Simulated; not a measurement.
# TiO (P-6m2): settings compared, part 3 of 3

Earlier steps stand in the parts before.

### 6 Band structure, HSE06+D3(BJ)-ATM (volume scaled by 1.08)

input.yaml

```yaml
crystal:
  lattice: { a: 3.10976226, b: 3.10976226, c: 3.32183347, alpha: 90.0, beta: 90.0, gamma: 120.0 }
  space_group: 187
  reduce_to_primitive: true
  atoms:
    - { symbol: Ti, wyckoff: "1e", position: [0.6666666667, 0.3333333333, 0.0] }
    - { symbol: O, wyckoff: "1b", position: [0.0, 0.0, 0.5] }
hamiltonian:
  xc: hse06
  pseudopotentials: { kind: nc }
  dispersion: d3bjatm
kpoints:
  mp_grid: { grid: [6, 6, 5] }
  band_path:
    path:
      - [[0.0, 0.0, 0.0], [0.5, 0.0, 0.0], [0.3333333333, 0.3333333333, 0.0], [0.0, 0.0, 0.0], [0.0, 0.0, 0.5], [0.5, 0.0, 0.5], [0.3333333333, 0.3333333333, 0.5], [0.0, 0.0, 0.5]]
      - [[0.5, 0.0, 0.5], [0.5, 0.0, 0.0]]
      - [[0.3333333333, 0.3333333333, 0.0], [0.3333333333, 0.3333333333, 0.5]]
    npoints: 4
scf:
  occupations: { method: fermi_dirac, width: 0.05 }
  n_extra_bands: 6
output:
  forces: true
  stress: true
  eigenvalues: true
  fatbands: false
```

Potentials or basis: NC.

Launch:

```bash
dft run input.yaml --threads 1 --pin off --max-ram 2560MiB --backend cpu --events-out ev --progress --plain --runs-dir out
```

What it wrote:

```text
Warning: output.stress: scf.convergence.dr2_threshold = 1e-7 eV (the SCF's general default) is looser than the 2e-10 eV advised for a printed stress (1e-10 eV for each atom of the cell: 2). What an SCF threshold leaves in a stress goes as its square root, and in the free energy as the threshold itself, and one threshold admits the most on a small cell: of the crystals measured, under no hybrid functional and no lock of the moments, on runs that ended without the residual-converged pass, on stresses that held no estimate of that error, the worst erred by over 100 MPa in a component at 1e-7 eV an atom and by under 5 at 1e-10. Set scf.convergence.dr2_threshold to 2e-10 eV or tighter. The threshold is an SCF's pass mark: one that does not reach it within its budget of iterations ends unconverged, or closes short of it on a stop that the run arms, and scf.convergence.dr2_threshold's page says what that costs each kind of run
Warning: output.stress: scf.exx.energy_threshold = 1e-6 eV is looser than the 2e-8 eV advised for a stress under a hybrid functional (1e-8 eV for each atom of the cell: 2). Every SCF of the exchange loop can meet its threshold on dr2 while the loop round them stops early: no threshold on dr2 bounds what that leaves in the stress. Set scf.exx.energy_threshold to 2e-8 eV or tighter. The threshold is the loop's pass mark: a loop that does not reach it within its budget of cycles ends unconverged, and scf.exx.energy_threshold's page has the law
Warning: RAYON_NUM_THREADS=1 ignored (pool sized by the plan → 1); use --threads N
crystal.space_group: 187 is read as P-6m2: the typed cell holds Ti1O1 (Ti 1e, O 1b). Least distances (Å): Ti–Ti 3.110, Ti–O 2.446, O–O 3.110
crystal.space_group generates its sites in this order, which a site index counts, at these fractional coordinates of the primitive cell where crystal.reduce_to_primitive is true, and else of the cell that is read (crystal.supercell repeats the list replica by replica, and crystal.defects acts on that): 0: Ti [0.666667, 0.333333, 0.000000]; 1: O [0.000000, 0.000000, 0.500000];
scf.n_extra_bands = 6 over 9 filled bands (N_el = 18.0): the run solves 15 bands
Engine: dft, aarch64-unknown-linux-gnu
Pseudopotentials: kind: nc
Pseudopotential: Ti, nc, valence charge 12, recommended cutoff 1155 eV (normal), Ti.nc.paw
Pseudopotential: O, nc, valence charge 6, recommended cutoff 1240 eV (normal), O.nc.paw
Functional definition: HSE06
  parameter a = 0.25
  parameter omega = 0.11/bohr
  exchange = pbe_x - a*pbe_x_sr(omega) + a*exact_x_sr(omega)
  correlation = pbe_c
Crystal: 2 atoms, lattice volume = 27.820 Å³
Basis set: ecut = 1240 eV, 2761 PW (Γ), exchange–correlation on 72×72×80 points (8 copies of the dense FFT grid, shifted against one another)
Bands: 15, of which v1, the nominal top of the filled ones, is band 9 counted from 1 (8 counted from 0)
Symmetry: 12 space group operations
Space group: P-6m2 (ITA 187), of the structure as read, at distance tolerance 3.0e-5 Å
k-points: 21 of 180 (time reversal used)
Non-local potential: Ti, projectors of the file, l = 0: 2, l = 1: 2, l = 2: 2
Non-local potential: O, projectors of the file, l = 0: 2, l = 1: 2, l = 2: 1
[... 41 lines left out ...]
SCF iter   5: F=—  HF=-2066.634182 eV  |F-HF|=—  |Δ(HF+E_count)|=   1.98e-8  Δρ=1.20e-5  dr2=2.68e-8  ethr=2.21e-10  ⟨swp⟩=3.3  Hψ=758  notcnv=0  defer=1
SCF iter   6: F=-2066.634182 eV  HF=-2066.634182 eV  |F-HF|=1.39e-9  |Δ(HF+E_count)|=   6.49e-9  Δρ=4.49e-6  dr2=2.15e-9  ethr=1.37e-10  ⟨swp⟩=3.0  Hψ=596  notcnv=0  defer=1
SCF 3 converged in 6 iterations: F = -2066.634182 eV  dr2 = 2.15e-9
  Residual-converged pass: ⟨swp⟩=3.0  Hψ=654  notcnv=0  max |occ|·‖R‖ = 2.4e-6 eV (tolerance 2.4e-6 eV)  dr2=2.20e-9  max |Δocc| = 2.1e-12
hybrid outer 2: dexx = +2.817e-6 eV, tail = 8.06e-9 eV, Δε = 3.49e-3 eV (about 6.23e-5 eV left of the loop's levels)
NSCF: frozen V_eff on 39 k-points
hybrid SCF converged: 2 outer / 14 inner (+11 warm-up), last move |dexx| = 2.82e-6 eV, tail = 8.06e-9 eV
Stability not checked: this state was not tested for a lower state beside it, because the functional holds exact exchange (a hybrid, or Hartree-Fock), whose exchange loop this test does not read (fock_operator; see scf.lower_state_search)
Free energy (F): -2066.634182 eV
Frozen-core exchange: scaled_semilocal
Harris-Foulkes:  -2066.634182 eV  (|F-HF|=1.39e-9)
Internal energy: -2066.634120 eV  (E = F + TS)
E sigma→0 (E₀):  -2066.634151 eV
Entropy (-TS):   -0.000062 eV (-0.031 meV/atom)
Fermi energy:    10.688371 eV
--- Per-component energies (eV) ---
  E_band       = -239.951749
  E_kinetic    = 938.883933
  E_local      = -1563.687193  (includes V_loc(G=0)·N_el)
  E_nonlocal   = -63.991374
  E_hartree    = 436.085013
  E_xc         = -284.723693
  E_vxc        = -306.228696  (∫ρ·V_xc dr)
  E_exx        = -58.548747  (= α·E_x^exact, valence–valence)
  E_ewald      = -1469.972245
  E_disp       = -0.679817  (pairwise vdW)
  E_smearing   = -0.000062  (= −TS)
  E_closure    = 0.000001  (closes the sum)
  Σ components = -2066.634182   (vs F -2066.634182, Δ=-4.55e-13)
--- Forces (eV/Å), atoms counted from 1 ---
  atom   1  Ti    -0.00000000    -0.00000000     0.00000000
  atom   2  O     -0.00000000    -0.00000000     0.00000000
  max |Σ_I F_I| component: 7.22e-16 eV/Å
--- Stress (GPa, compression-positive) ---
      -41.559382      -0.000000       0.000000
       -0.000000     -41.559382      -0.000000
        0.000000      -0.000000     -60.234151
  P = ⅓ Tr σ = -47.7843 GPa (-477.843 kbar)
--- Band table (eV; the first three rows and the last of 21) ---
  k-point 0: bands = ["-52.4180", "-27.0760", "-26.8562", "-26.8562", "-11.0342", "5.5969", "6.2386", "6.2386", "7.7305", "11.4506", "11.9603", "11.9603", "12.9343", "12.9343", "23.4161"]
  k-point 1: bands = ["-52.4151", "-27.1188", "-26.8536", "-26.8536", "-10.8871", "4.1137", "6.3298", "6.3298", "9.0494", "11.5178", "11.5178", "12.4438", "13.0704", "13.0704", "21.5069"]
  k-point 2: bands = ["-52.4105", "-27.1876", "-26.8495", "-26.8495", "-10.6385", "2.7158", "6.4812", "6.4812", "10.2733", "11.0504", "11.0504", "13.0188", "13.0188", "14.8660", "18.0685"]
  k-point 20: bands = ["-52.3665", "-27.1219", "-27.0627", "-27.0475", "-10.2673", "4.0791", "4.1814", "4.9535", "9.9948", "12.3815", "12.4269", "13.1986", "13.6234", "17.9357", "19.5431"]
```

Run time: 7.2 min. Hardware: 1 thread of Arm Neoverse V2, shared host; peak memory 1.9 GiB.

What came out:

```
Free energy             : -2066.6342 eV
Pressure                : -47.8 GPa
Band gap on the k mesh  : 0.65 eV, indirect (least direct gap 0.78 eV)
Band gap along the path : 0.53 eV, direct
```

Stress tensor (GPa, compression positive):
```
-41.56   0.00   0.00
  0.00 -41.56   0.00
  0.00   0.00 -60.23
```

Levels at the corners of the path, in eV from the valence-band top:
| point | band 5 | band 6 | band 7 | band 8 | band 9 | band 10 | band 11 | band 12 | band 13 | band 14 |
| --- | --- | --- | --- | --- | --- | --- | --- | --- | --- | --- |
| Γ | -21.49 | -4.86 | -4.22 | -4.22 | -2.73 | 0.99 | 1.50 | 1.50 | 2.48 | 2.48 |
| M | -20.82 | -7.25 | -5.29 | -4.28 | -1.70 | 1.92 | 2.13 | 2.66 | 2.79 | 4.63 |
| K | -20.73 | -6.41 | -5.94 | -5.27 | -0.05 | 1.06 | 1.26 | 1.31 | 3.54 | 8.47 |
| Γ | -21.49 | -4.86 | -4.22 | -4.22 | -2.73 | 0.99 | 1.50 | 1.50 | 2.48 | 2.48 |
| A | -21.05 | -7.94 | -3.95 | -3.95 | 0.00 | 0.53 | 0.53 | 2.54 | 2.54 | 5.72 |
| L | -20.76 | -6.51 | -6.42 | -4.88 | -1.01 | 1.87 | 2.24 | 2.61 | 3.34 | 6.49 |
| H | -20.72 | -6.42 | -6.36 | -5.40 | -0.47 | 2.01 | 2.05 | 2.67 | 3.37 | 7.32 |
| A | -21.05 | -7.94 | -3.95 | -3.95 | 0.00 | 0.53 | 0.53 | 2.54 | 2.54 | 5.72 |
| L | -20.76 | -6.51 | -6.42 | -4.88 | -1.01 | 1.87 | 2.24 | 2.61 | 3.34 | 6.49 |
| M | -20.82 | -7.25 | -5.29 | -4.28 | -1.70 | 1.92 | 2.13 | 2.66 | 2.79 | 4.63 |
| K | -20.73 | -6.41 | -5.94 | -5.27 | -0.05 | 1.06 | 1.26 | 1.31 | 3.54 | 8.47 |
| H | -20.72 | -6.42 | -6.36 | -5.40 | -0.47 | 2.01 | 2.05 | 2.67 | 3.37 | 7.32 |

Caveat: the k mesh misses the band edges, so the gap on the mesh is wider than the one along the path; the potentials were made for another functional, which shifts forces and pressure; the thresholds are loose for stress.

### 7 Summary

| task | level | potentials or basis | spin | U | cell | k mesh | cutoff (eV) | smearing | hubbard projectors | double counting | points for each segment of the path | other keys | gap on the mesh (eV) | pressure (GPa) |
| --- | --- | --- | --- | --- | --- | --- | --- | --- | --- | --- | --- | --- | --- | --- |
| density of states | r2SCAN+U | built-in PAW | off | Ti d U = 4.5 eV | as given | 10 × 10 × 8 | 500 | methfessel-paxton 0.1 eV | ortho-atomic (the default) | fll (the default) | - | basis.ecutrho_ratio = 12 | 0.49 | -33.4 |
| Wannier functions | revPBE+D4 | JTH PAW | collinear, ferromagnetic start | - | volume scaled by 0.8 | 10 × 10 × 8 | 1380 | gaussian 0.02 eV | - | - | - | - | none | - |
| band structure | HSE06+D3(BJ)-ATM | NC | off | - | volume scaled by 1.08 | 6 × 6 × 5 | 1240 | fermi-dirac 0.05 eV | - | - | 4 | - | 0.65 | -47.8 |

Caveats: the pressure on the cell as given is tens of GPa (some runs); the PAW data sets come from PBE, with cores solved anew for the run's functional, which leaves a small shift of forces and pressure (some runs); semilocal functionals often make such compounds metallic where correlation or magnetic order opens a gap, which also shifts bond lengths (some runs); pairwise dispersion overbinds metals, which lowers pressure and volume (some runs); the starting moments weren't kept (some runs); some levels weren't fully converged (some runs); the k mesh misses the band edges, so the gap on the mesh is wider than the one along the path (some runs).

Absolute energies hang on the potentials; compare differences alone.
